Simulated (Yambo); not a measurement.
# TaC (Fm-3m) in Yambo: notebook

The runs below take TaC through optical spectrum by the Bethe-Salpeter equation, G0W0 quasiparticle levels, with PBE.

Program: Yambo 5.3.0. These are calculated values, not measurements. Logs are shortened: lines on timing, memory, paths and dates and some standing lists are left out, and cuts for length are marked.

### Step 1. Starting point

The structure is cubic, space group Fm-3m (No. 225). The conventional cell has a = 4.446 Å, b = 4.446 Å, c = 4.446 Å, α = 90.00°, β = 90.00°, γ = 90.00°. Ta (site symmetry m-3m) has 6 C at 2.22 Å as nearest neighbours. C (site symmetry m-3m) has 6 Ta at 2.22 Å as nearest neighbours.

### Step 2. Optical spectrum by the Bethe-Salpeter equation, PBE

bse2.in reads:

```
optics
bse
bss
rim_cut
em1s
RandQpts= 1000000
RandGvec= 50 RL
Chimod= "HARTREE"
% BndsRnXs
 1 | 34 |
%
NGsBlkXs= 5 Ry
% LongDrXs
 1 | 0 | 0 |
%
BSKmod= "SEX"
BSEmod= "retarded"
BSSmod= "d"
% BSEQptR
 1 | 1 |
%
% BSEBands
 7 | 13 |
%
BSENGexx= 20 Ry
BSENGBlk= 5 Ry
% BEnRange
 0 | 20 | eV
%
% BDmRange
 0.1 | 0.1 | eV
%
BEnSteps= 200
% BLongDir
 1 | 0 | 0 |
%
BSEprop= "abs"
WRbsWF
```

scf.in reads:

```
&CONTROL
  calculation = 'scf'
  prefix = 'pwscf'
  outdir = './tmp'
  pseudo_dir = './pseudo'
/
&SYSTEM
  ibrav = 0
  nat = 2
  ntyp = 2
  ecutwfc = 82
  nbnd = 15
  occupations = 'smearing'
  smearing = 'fd'
  degauss = 0.00367493
  force_symmorphic = .true.
/
&ELECTRONS
  conv_thr = 4d-10
  electron_maxstep = 120
  mixing_beta = 0.5
/
ATOMIC_SPECIES
Ta   180.9479 Ta.upf
C     12.0110 C.upf
CELL_PARAMETERS angstrom
   0.0000000000    2.2230000000    2.2230000000
   2.2230000000    0.0000000000    2.2230000000
   2.2230000000    2.2230000000    0.0000000000
ATOMIC_POSITIONS crystal
Ta     0.0000000000    0.0000000000    0.0000000000
C      0.5000000000    0.5000000000    0.5000000000
K_POINTS automatic
10 10 10 0 0 0
```

nscf.in reads:

```
&CONTROL
  calculation = 'nscf'
  prefix = 'pwscf'
  outdir = './tmp'
  pseudo_dir = './pseudo'
/
&SYSTEM
  ibrav = 0
  nat = 2
  ntyp = 2
  ecutwfc = 82
  nbnd = 89
  occupations = 'smearing'
  smearing = 'fd'
  degauss = 0.00367493
  force_symmorphic = .true.
/
&ELECTRONS
  conv_thr = 1d-08
  diago_full_acc = .true.
  diago_thr_init = 1d-06
/
ATOMIC_SPECIES
Ta   180.9479 Ta.upf
C     12.0110 C.upf
CELL_PARAMETERS angstrom
   0.0000000000    2.2230000000    2.2230000000
   2.2230000000    0.0000000000    2.2230000000
   2.2230000000    2.2230000000    0.0000000000
ATOMIC_POSITIONS crystal
Ta     0.0000000000    0.0000000000    0.0000000000
C      0.5000000000    0.5000000000    0.5000000000
K_POINTS automatic
6 6 6 0 0 0
```

Potentials or basis: PseudoDojo 0.4.1 SR PBE standard.

The run is started by

```
OMP_NUM_THREADS=1 pw.x -in scf.in > scf.out
OMP_NUM_THREADS=1 pw.x -in nscf.in > nscf.out
cd tmp/pwscf.save; p2y; mv SAVE ../..; cd ../..
OMP_NUM_THREADS=1 yambo
mkdir -p bse2; ln -s $PWD/g0w00/ndb.RIM bse2/
OMP_NUM_THREADS=1 yambo -F bse2.in -J bse2 -C bse2_out
OMP_NUM_THREADS=1 ypp -J bse2 -C bse2_out -e s -b 1
```

Yambo's report:

```text
[... sections 02.01 to 02.04 as in the set-up run ...]

  [02.05] Energies & Occupations
  ==============================

  [X] === General ===
  [X] Electronic Temperature                        :  0.258606E-1   300.100    [eV K]
  [X] Bosonic    Temperature                        :  0.258606E-1   300.100    [eV K]
  [X] Finite Temperature mode                       : yes
  [X] El. density                                   :  0.77375E+24 [cm-3]
  [X] Fermi Level                                   :  19.94404 [eV]

  [X] === Gaps and Widths ===
  [X] Conduction Band Min                           :  19.94404 [eV]
  [X] Valence Band Max                              :  19.94404 [eV]
  [X] Filled Bands                                  :   8
  [X] Metallic Bands                                :   9  11
  [X] Empty Bands                                   :   12   89

  [X] === Metallic Characters ===
  [X] N of el / N of met el                         :  17.00000   1.44661
  [X] Average metallic occ.                         :  0.120551

  [WARNING] [X] Metallic system

 [03] Transferred momenta grid and indexing
 ==========================================

 [BZ sampling] Q-grid is User defined and/or read from the database

 IBZ Q-points                                      :  16
 BZ  Q-points                                      :  216

 K/Q-points units:
 rlu = crystal or reduced units; cc = cartesian coordinates; iku = interal k-units

 Q [ 1]         [rlu]:  0.000000  0.000000  0.000000
 Q [ 2]         [rlu]: -0.42263E-17 -0.42263E-17  0.16667
 Q [ 3]         [rlu]: -0.84527E-17 -0.84527E-17  0.33333
 Q [ 4]         [rlu]:  0.80798E-17  0.80798E-17 -0.50000
 Q [ 5]         [rlu]:  0.36117E-17  0.16667      0.16667
 Q [ 6]         [rlu]: -0.27383E-16  0.16667      0.33333
 Q [ 7]         [rlu]:  0.11193E-15  0.16667      0.50000
 Q [ 8]         [rlu]:  0.80798E-17  0.16667     -0.33333
 Q [ 9]         [rlu]:  0.27010E-16  0.16667     -0.16667
 Q [10]         [rlu]:  0.72235E-17  0.33333      0.33333
 Q [11]         [rlu]:  0.23609E-16  0.33333      0.50000
 Q [12]         [rlu]:  0.54019E-16  0.33333     -0.33333
 Q [13]         [rlu]: -0.10835E-16 -0.50000     -0.50000
 Q [14]         [rlu]:  0.166667  0.333333  0.500000
 Q [15]         [rlu]:  0.166667  0.333333 -0.333333
 Q [16]         [rlu]:  0.166667 -0.500000 -0.333333

  [03.01] X + BSE indexes
  =======================

   [03.01.01] Sigma indexes
   ========================

   [WR./SAVE//ndb.kindx]-----------------------------------------------------------
    Fragmentation                                    : no
    Polarization last K ( bz)                        :  216
    Polarization last K (ibz)                        :  16
    QP states                                        :   1  16
    X grid is uniform                                : yes
    Grids (string)                                   :  X B S
    Grids (int-vector)                               :  1  1  0  1

 [04] Coloumb potential Random Integration (RIM)
 ===============================================

 Summary of Coulomb integrals for non-metallic bands |Q|[au] RIM/Bare

 Q [1] 0.100000E-4 0.995870 * Q [2] 0.215884 1.065611
 Q [5] 0.249282 1.063726 * Q [9] 0.352537 1.025826
 Q [6] 0.413387 1.019349 * Q [3] 0.431768 1.016899
 Q [10] 0.498563 1.013477 * Q [8] 0.543297 1.010484
 Q [14] 0.557411 1.010396 * Q [7] 0.610613 1.008635
 Q [11] 0.647653 1.007823 * Q [4] 0.647653 1.007214
 Q [12] 0.705075 1.006251 * Q [15] 0.737385 1.005663
 Q [13] 0.747845 1.005501 * Q [16] 0.788298 1.004891

 [WARNING] [Xs] User bands 1-34 break level degeneracy

 [WARNING] [BS] User bands 7-13 break level degeneracy

 [05] Dipoles
 ============

  [05.01] Setup: observables and procedures
  =========================================

[... 46 lines left out ...]
  BZ energy Double Grid                            : no
  BZ energy DbGd points                            : 0
  BZ Q point size factor                           : -1.000000
  X Optical Averaged directions                    : none
 [X-CG] R(p) Tot o/o(of R):    2757   47741     100

 [WARNING] The system is a metal but Drude term not included.
 [WR./bse2//ndb.em1s_fragment_1]-------------------------------------------------
  Current Q-pt index                               :  1
  X energy range                                   :  0.000000  0.000000 eV
  X damping range                                  :  0.001000  0.001000 eV
  Number of frequencies                            :  1
 [X-CG] R(p) Tot o/o(of R):    9550   47750     100
 [WR./bse2//ndb.em1s_fragment_2]-------------------------------------------------
  Current Q-pt index                               :  2
  X energy range                                   :  0.000000  0.000000 eV
  X damping range                                  :  0.001000  0.001000 eV
  Number of frequencies                            :  1
 [X-CG] R(p) Tot o/o(of R):    9143   47780     100
 [X-CG] R(p) Tot o/o(of R):    5370   47786     100
 [X-CG] R(p) Tot o/o(of R):    8510   47751     100
 [X-CG] R(p) Tot o/o(of R):   14577   47766     100
 [X-CG] R(p) Tot o/o(of R):   13637   47777     100
 [X-CG] R(p) Tot o/o(of R):   12964   47777     100
 [X-CG] R(p) Tot o/o(of R):   11848   47766     100
 [X-CG] R(p) Tot o/o(of R):    8301   47759     100
 [X-CG] R(p) Tot o/o(of R):   13620   47756     100
 [X-CG] R(p) Tot o/o(of R):   11248   47765     100
 [X-CG] R(p) Tot o/o(of R):    5274   47747     100
 [X-CG] R(p) Tot o/o(of R):   14684   47767     100
 [X-CG] R(p) Tot o/o(of R):   14195   47766     100
 [X-CG] R(p) Tot o/o(of R):   11587   47755     100

 [07] Bethe Salpeter Equation driver
 ===================================

  [07.01] Bethe Salpeter Equation @q1
  ===================================

   [07.01.01] Transition pre-analysis @q1
   ======================================

   [07.01.02] Transition Groups build-up @q1
   =========================================

   [BSK] Transition groups (total):  16
   [BSK] Size (resonant):  2526
   [BSK]         (total):  2526
   [BSK] N. of matrices :  1

   [07.01.03] Loading Dipoles @q1
   ==============================

   [07.01.04] Independent Particles properties @q1
   ===============================================

   [WARNING] The system is a metal but Drude term not included.

   [07.01.05] BSE Kernel @q1 (Resonant CORRRELATION EXCHANGE)
   ==========================================================

   [BSE] Exchange components :  259
   [BSE] Correlation components :    51   331

    [07.01.05.01] Screened interaction header I/O
    =============================================

    [07.01.05.02] Main kernel loop
    ==============================

    [WR./bse2//ndb.BS_Q1_CPU_0]-----------------------------------------------------
     Brillouin Zone Q/K grids (IBZ/BZ)                :   16  216   16  216
     RL vectors                                       :  2445 [WF]
     Coulomb cutoff potential                         : none
     Parallel CPUs
     Parallel Roles
     Fragmentation                                    : no
     BS kernel          wavefunctions                 : Perdew, Burke & Ernzerhof(X)+Perdew, Burke & Ernzerhof(C)
     Static diel. fun.  energies                      : Perdew, Burke & Ernzerhof(X)+Perdew, Burke & Ernzerhof(C)
     wavefunctions                                    : Perdew, Burke & Ernzerhof(X)+Perdew, Burke & Ernzerhof(C)
     [K] Identifier                                   :   8421
     [K] Dimension                                    :  2526
     [K] Bands                                        :   7  13
     [K] Exchange                                     : yes [res]
     [K] Correlation                                  : yes [res]
     [K] Kernel`s coupling                            : no
     [K] Exchange                                     : no [cpl]
     [K] Correlation                                  : no [cpl]
     [K] W interaction is bare                        : no
     [K] ALDA kernel in R-space                       : no
     [K] RL vectors                                   :  259 [exchange]
     [K] RL vectors                                   :   51 [correlation]
     [K] E/h energy range                             : -1.000000 -1.000000 [eV]
     [K] Coupling range                               :  100.0000  100.0000 [o/o]
     [W] Interaction is diagonal                      : no
     [W] Matrix size                                  :   51
     [W] Bands                                        :    1   34
     [W] e/h energy range                             : -1.000000 -1.000000 [eV]
     [W] Poles                                        :  100.0000 [o/o]
     [W] RL vectors in the sum                        :  2445
     [W] [r,Vnl] included                             : yes
     [W] Field direction                              :  0.100000E-4   0.00000      0.00000
     [W] Coulomb Cutoff                               : none
     [W] Hxc Kernel                                   : HARTREE
     [RIM] RL components                              :   51 [col]
     [RIM] Random points                              :  1000000 [col]
     [SOC] Perturbative SOC                           : no
     [K] Kernel long-range exchange                   : BAR

    [07.01.05.03] Wave-Function Phases
    ==================================

    [BSE] WF phases found       :  61.12351 [o/o]

   [07.01.06] BSE solver(s) @q1
   ============================

   [07.01.07] Diago Solver @q1
   ===========================

   [WR./bse2//ndb.BS_diago_Q1]-----------------------------------------------------
    BS kernel          energies                      : Perdew, Burke & Ernzerhof(X)+Perdew, Burke & Ernzerhof(C)
    [K] Identifier                                   :   8421
    [K] Dimension                                    :  2526
    [K] Bands                                        :   7  13
    [K] Exchange                                     : yes [res]
    [K] Correlation                                  : yes [res]
    [K] Kernel`s coupling                            : no
    [K] Exchange                                     : no [cpl]
    [K] Correlation                                  : no [cpl]
    [K] W interaction is bare                        : no
    [K] ALDA kernel in R-space                       : no
    [K] RL vectors                                   :  259 [exchange]
    [K] RL vectors                                   :   51 [correlation]
    [K] E/h energy range                             : -1.000000 -1.000000 [eV]
    [K] Coupling range                               :  100.0000  100.0000 [o/o]
    [W] Interaction is diagonal                      : no
    [W] Matrix size                                  :   51
    [W] Bands                                        :    1   34
    [W] e/h energy range                             : -1.000000 -1.000000 [eV]
    [W] Poles                                        :  100.0000 [o/o]
    [W] RL vectors in the sum                        :  2445
    [W] [r,Vnl] included                             : yes
    [W] Field direction                              :  0.100000E-4   0.00000      0.00000
    [W] Coulomb Cutoff                               : none
    [W] Hxc Kernel                                   : HARTREE
    [RIM] RL components                              :   51 [col]
    [RIM] Random points                              :  1000000 [col]
    [SOC] Perturbative SOC                           : no
    [K] Kernel long-range exchange                   : BAR
    [BSS] Eigenstates included                       : yes
    [BSS] Field direction                            :  0.100000E-4   0.00000      0.00000
    [BSS] Eigenstates computed                       :  2526
    [BSS] Number of BSE matrices                     :  1
```

It took 3 min on 1 thread of Arm Neoverse V1, shared host; peak memory 0.4 GiB.

What came out:

```yaml
Band_gap_on_the_k_mesh_mean-field_level: none (metal or under the smearing width)
```

Dielectric function (along the field direction of the input):
```
energy (eV)  real part  imaginary part
       0.30      29.91            1.18
       0.90      33.79           20.92
       1.61       8.63            5.94
       2.31       0.61            3.21
       3.02      15.83            4.22
       3.62      -3.41           14.25
       4.32       1.67           22.29
       5.03       1.66            7.26
       5.73       2.68            7.88
       6.33       2.40           12.00
       7.04      -1.54            8.20
       7.74      -2.49            6.00
       8.44      -1.83            3.57
       9.05      -5.42            7.21
       9.75      -3.85            0.79
      10.45      -0.90            1.78
      11.16      -2.11            4.64
      11.76      -2.88            1.87
      12.46      -3.90            3.80
      13.17      -2.07            1.28
      13.87      -2.25            0.16
      14.47      -1.59            0.08
      15.18      -1.15            0.05
      15.88      -0.84            0.04
      16.58      -0.62            0.03
      17.19      -0.46            0.02
      17.89      -0.31            0.02
      18.59      -0.18            0.02
      19.30      -0.07            0.01
      20.00       0.02            0.01
```

Caveat: the k mesh is coarse (spacing up to 0.41 Å⁻¹), so the values aren't converged; the intraband (Drude) term of the metal is left out; the ground state has no gap, which makes the many-body step unreliable; the transitions start from uncorrected Kohn-Sham levels, so peaks lie too low; exciton energies and binding change strongly with the k mesh and aren't converged on this one; spectra need much finer meshes, so this one isn't converged. Spin-orbit coupling is left out, which matters for the levels of Ta.

(Continued in part 2 of 2.)
